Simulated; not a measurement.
# SiO₂, space group P4_2/mnm: a point defect in a supercell

Program: the program's Python interface.

At the Python prompt:
```pycon
>>> import dft as az
>>> import numpy as np
>>> MESH = (4, 4, 2)
>>> FILLING = 'fermi_dirac'
>>> WIDTH_EV = 0.02
>>> lattice = az.Lattice.of(
...     [4.1773, 0.0, 0.0],
...     [0.0, 4.1773, 0.0],
...     [0.0, 0.0, 2.6652],
... )
>>> sites = [
...     ('Si', [0.0, 0.0, 0.0]),
...     ('Si', [0.5, 0.5, 0.5]),
...     ('O', [0.3059, 0.3059, 0.0]),
...     ('O', [0.1941, 0.8059, 0.5]),
...     ('O', [0.6941, 0.6941, 0.0]),
...     ('O', [0.8059, 0.1941, 0.5]),
... ]
>>> xtal = az.Crystal(lattice=lattice)
>>> for symbol, position in sites:
...     xtal = xtal.atom(symbol, position)
...
>>> host = xtal.supercell(1, 1, 2)
>>> defective = host.interstitial('H', at=[0.0, 0.5, 0.25])
>>> def with_settings(structure):
...     return (
...         structure.calculation()
...         .basis(17 * az.Ha)
...         .kpoints(*MESH)
...         .occupations(FILLING, width=WIDTH_EV)
...         .band_table()
...     )
...
>>> perfect = with_settings(host).run().report
>>> setup = with_settings(defective).forces()
>>> result = setup.run()
>>> report = result.report
>>> report['published_state_doubts']
[]
>>> report['kpoints_frac'][:4]
[[0.0, 0.0, 0.0], [0.0, 0.0, -0.5], [0.0, 0.25, 0.0], [0.0, 0.25, -0.5]]
>>> result.lattice.cell_ang
array([[4.1773, 0.    , 0.    ],
       [0.    , 4.1773, 0.    ],
       [0.    , 0.    , 5.3304]])
>>> n_host, n_defect = len(perfect['lattice']['sites']), len(report['lattice']['sites'])
>>> print(f'perfect cell: {n_host} atoms, F = {perfect["free_energy_ev"]:.4f} eV')
perfect cell: 12 atoms, F = -7093.9331 eV
>>> print(f'defect cell:  {n_defect} atoms, F = {report["free_energy_ev"]:.4f} eV')
defect cell:  13 atoms, F = -7103.6489 eV
>>> # chemical potentials are still to be added to this difference
>>> print(f'difference {report["free_energy_ev"] - perfect["free_energy_ev"]:.4f} eV (no chemical potentials)')
difference -9.7157 eV (no chemical potentials)
>>> for label, run in (('perfect', perfect), ('defect', report)):
...     levels, filled = np.array(run['eigenvalues_ev'][0]), np.array(run['occupations'][0])
...     top = int(np.argmin(np.abs(levels - run['fermi_energy_ev'])))
...     window = slice(max(top - 3, 0), top + 4)
...     print(label, 'levels near E_F at the first k-point:', ', '.join(f'{e - run["fermi_energy_ev"]:.2f} ({f:.2f})' for e, f in zip(levels[window], filled[window])))
...
perfect levels near E_F at the first k-point: -3.70 (2.00), -3.70 (2.00), -2.82 (2.00), 2.82 (0.00), 3.92 (0.00), 5.73 (0.00), 5.73 (0.00)
defect levels near E_F at the first k-point: -6.95 (2.00), -6.10 (2.00), -0.79 (2.00), 0.39 (0.00), 0.64 (0.00), 2.44 (0.00), 2.44 (0.00)
```

Total energies depend on the potentials; only differences at equal settings carry meaning. A total without «per atom» is that of the cell as typed. The cell holds an odd number of electrons and is run without spin, so a magnetic state may lie lower. Extra carriers fill band states at a few k-points, so forces and energy hang on the mesh. The computed bands are complete only to about 5.1 eV above the Fermi level. The atoms stand at ideal sites; relaxing them can change energy and levels by an eV or more. The difference holds no chemical potentials. This is a high-temperature or high-pressure form, not the ambient phase. Each cell's levels count from its own Fermi level and aren't aligned; one k-point can hide that the defect cell is metallic. No functional is typed, so the default, PBE, holds. The starting cell is as deposited in a crystallographic database; the results hold for this polymorph, which needn't be the stable one. Gaps and levels are Kohn-Sham values on a finite set of k-points. The supercell is small, so the defect meets its images and the energies aren't those of an isolated defect; a partly filled defect level may also lower its energy by spin or distortion. For a charged cell the difference holds no correction, alignment or term for the electrons' reservoir. Wall time of the script: 7.6 s on 1 thread of Arm Neoverse V2, with other jobs on the host, peak memory 0.4 GiB.
